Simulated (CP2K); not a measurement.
Runs of CP2K 2026.2 on Bi2SO2. Symmetry: Pnnm, No. 58, orthorhombic system. The conventional cell has a = 3.877 Å, b = 11.964 Å, c = 3.843 Å, α = 90.00°, β = 90.00°, γ = 90.00°. Bi (site symmetry m) is surrounded by 4 O at 2.24 to 2.38 Å. S (site symmetry 2/m) is surrounded by 8 Bi at 3.05 to 3.42 Å and 2 O at 3.45 Å. O (site symmetry m) has 4 Bi at 2.24 to 2.38 Å as nearest neighbours. The cell comes from a database or a generator and needn't be the stable form of this composition.

| level | potentials or basis | smearing | NGRIDS | points a segment of the path (NPOINTS) | bands added on the path | CUTOFF of the grids | gap on the mesh (eV) | pressure (GPa) | largest force (eV/Å) |
| --- | --- | --- | --- | --- | --- | --- | --- | --- | --- |
| LDA | GTH_POTENTIALS Bi GTH-PADE-q5, S GTH-PADE-q6, O GTH-PADE-q6; TZVP-MOLOPT-PBE-GTH basis | fermi-dirac 0.05 eV | 5 | 10 | 6 | 600 Ry | 0.71 | (a) | 0.21 |
| PBEsol | POTENTIAL_UZH Bi GTH-PBE-q5, S GTH-PBE-q6, O GTH-PBE-q6; TZVP-MOLOPT-PBE-GTH basis | fermi-dirac 0.05 eV | 4 | 8 | 4 | 600 Ry | 0.71 | 3.5 | (b) |
| TB-mBJ | POTENTIAL_UZH Bi GTH-PBE-q5, S GTH-PBE-q6, O GTH-PBE-q6; TZVP-MOLOPT-PBE-GTH basis | fermi-dirac 0.05 eV | 4 | 6 | 4 | 850 Ry | 1.21 | - | - |
| r2SCAN | POTENTIAL_UZH Bi GTH-SCAN-q5, S GTH-SCAN-q6, O GTH-SCAN-q6; TZVP-MOLOPT-SCAN-GTH basis | fermi-dirac 0.0259 eV | 4 | 6 | 2 | 850 Ry | 1.00 | -1.1 | 0.15 |

Alike in all rows: task band structure; no spin polarisation; cell as given; k mesh 7 × 3 × 7.

Question: Estimate the missing entries.

Answer: (a) -1.7; (b) 0.75.

Caveats: spin-orbit coupling is left out, which as a rule narrows the gap of such compounds by several tenths of an eV; the basis of atomic orbitals isn't converged, which shifts pressures, moduli and gaps; the potentials were made for another functional, which shifts forces and pressure (some runs); this is a model potential without an energy functional, so only levels have meaning (some runs).

A k mesh can miss the band edges, and the runs leave out spin-orbit coupling on Bi.

Wall-clock times with 10 atoms in the input: PBEsol band structure, 65 s; LDA band structure, 67 s; r2SCAN band structure, 4.3 min; TB-mBJ band structure, 4.8 min. They ran on 3 MPI ranks of Arm Neoverse N1. Launch command: `OMP_NUM_THREADS=1 mpirun -n 3 cp2k.psmp -i bi2so2_bands.inp -o bi2so2_bands.out`. This isn't a like-for-like benchmark. The hosts were shared, so the times are rough.
